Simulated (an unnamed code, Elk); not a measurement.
MoP: Fourier components of the all-electron density

```
Mo P
1.0
     3.22300    0.00000    0.00000
    -1.61150    2.79120    0.00000
     0.00000    0.00000    3.19100
Mo P
1 1
Direct
  0.00000 0.00000 0.00000
  0.33333 0.66667 0.50000
```

Atom numbers follow the list: Mo1, P2.

The cell is COD entry 1539074, as deposited and not checked against the literature; nothing was relaxed.

Spin polarisation is left out, and whether a magnetic state lies lower isn't shown here.

These are results of Elk 11.2.3 with local patches, DFT, PBE, all-electron APW+lo, Dirac cores, scalar-relativistic bands, not measurements.

Sampling and basis: a Γ-centred 12×12×10 k mesh, Fermi–Dirac smearing of 0.0272 eV, R·Kmax = 8 on the mean sphere radius, lmax = 10, no spin polarisation; Elk's stock basis has no local orbital for empty d or f shells, so empty levels can lie too high; the unnamed code's LAPW agrees with Elk's plain run of this crystal in finding no gap (where the two part, Elk's levels and gaps are left out).

|F| is in electrons for the cell listed above (2 atoms), for atoms at rest (no thermal factor, no anomalous dispersion); h k l refer to that cell's reciprocal vectors, one member of each set of equal d and |F|.

```csv
h k l,count,d (Å),sin θ/λ (1/Å),F modulus (e)
0 0 1,2,3.1910,0.157,23.88
1 0 0,6,2.7912,0.179,?
1 0 -1,12,2.1009,0.238,36.75
2 -1 0,6,1.6115,0.310,36.31
0 0 2,2,1.5955,0.313,?
2 -1 -1,12,1.4385,0.348,18.52
2 -2 0,6,1.3956,0.358,?
1 -1 -2,12,1.3852,0.361,23.15
0 2 -1,12,1.2787,0.391,29.60
1 -2 2,12,1.1338,0.441,30.67
0 0 3,2,1.0637,0.470,15.64
1 -3 0,12,1.0550,0.474,19.96
2 0 2,12,1.0504,0.476,19.98
3 -1 -1,24,1.0017,0.499,25.84
1 0 -3,12,0.9939,0.503,25.71
3 0 0,6,0.9304,0.537,27.26
3 -3 1,12,0.8932,0.560,14.27
2 -1 3,12,0.8877,0.563,14.23
2 1 -2,24,0.8800,0.568,18.02
2 0 -3,12,0.8460,0.591,23.30
```

Problem. Fill in the row 2 -2 0.

Solution. |F| = 23.10 e.

Problem. Fill in the row 0 0 2.

Solution. |F| = 36.07 e.

Problem. Fill in the row 1 0 0.

Solution. |F| = 30.16 e.

Problem. What is F(000)?

Solution. The number of electrons in the cell, 57.

Wall-clock times with 2 atoms in the input: unnamed code, 47 s on one thread of Intel Xeon Platinum 8488C (Sapphire Rapids). Some hosts were shared, so the times are rough. The unnamed code was a development build.
